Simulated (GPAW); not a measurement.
A run of GPAW 26.7.0 is set up as follows.

File run.py:

```python
from ase.filters import FrechetCellFilter
from ase.io import write
from ase.optimize import LBFGS
from ase.spacegroup import crystal
from gpaw import GPAW, PW

# Sb 3a
# As 3a
atoms = crystal(['Sb', 'As'],
                basis=[[0.0, 0.0, 0.22909841],
                       [0.6666666667, 0.3333333333, 0.1042329233]],
                spacegroup=160, setting=1,  # R3m
                cellpar=[4.06542824, 4.06542824, 11.1497829, 90.0, 90.0, 120.0],
                primitive_cell=True)

calc = GPAW(mode=PW(600),
            xc='PBE',
            kpts={'size': (6, 6, 6), 'gamma': True},
            occupations={'name': 'fermi-dirac', 'width': 0.05},
            nbands=19,
            convergence={'density': 1e-06, 'energy': 1e-06, 'eigenstates': 1e-10},
            maxiter=150,
            txt='gpaw.txt')
atoms.calc = calc
opt = LBFGS(FrechetCellFilter(atoms), trajectory='relax.traj', logfile='-')
done = opt.run(fmax=0.02, steps=100)
calc.write('gs.gpw')
write('result.traj', atoms)
print('Converged:', done)
print('Cell:', atoms.cell.cellpar().round(4))
print('Volume:', round(atoms.get_volume(), 4))
print(atoms.get_scaled_positions().round(5))
```

Potentials or basis: GPAW PAW data sets (gpaw-data 1.2.1), pw.

Run with:

```bash
$ OMP_NUM_THREADS=1 python run.py
```

(1) Estimate the relaxed cell.

(2) What does it give for the space group after relaxing (to 0.05 Å)?

(3) What does it give for the band gap on the k mesh?

(4) Predict the relaxed volume.

Results:

(1) a = 4.369 Å, b = 4.369 Å, c = 4.369 Å, α = 55.96°, β = 55.96°, γ = 55.96°.

(2) R3m (No. 160).

(3) none (metal or under the smearing width).

(4) 26.72 Å³/atom.

Caveat: the real-space grid changes only in steps as the cell moves.

Run time: a run of the PBE cell relaxation behind this (2 atoms in its input) took 2.9 min (wall time) on one thread of Arm Neoverse V1. The host was shared with other jobs, which can slow a run.
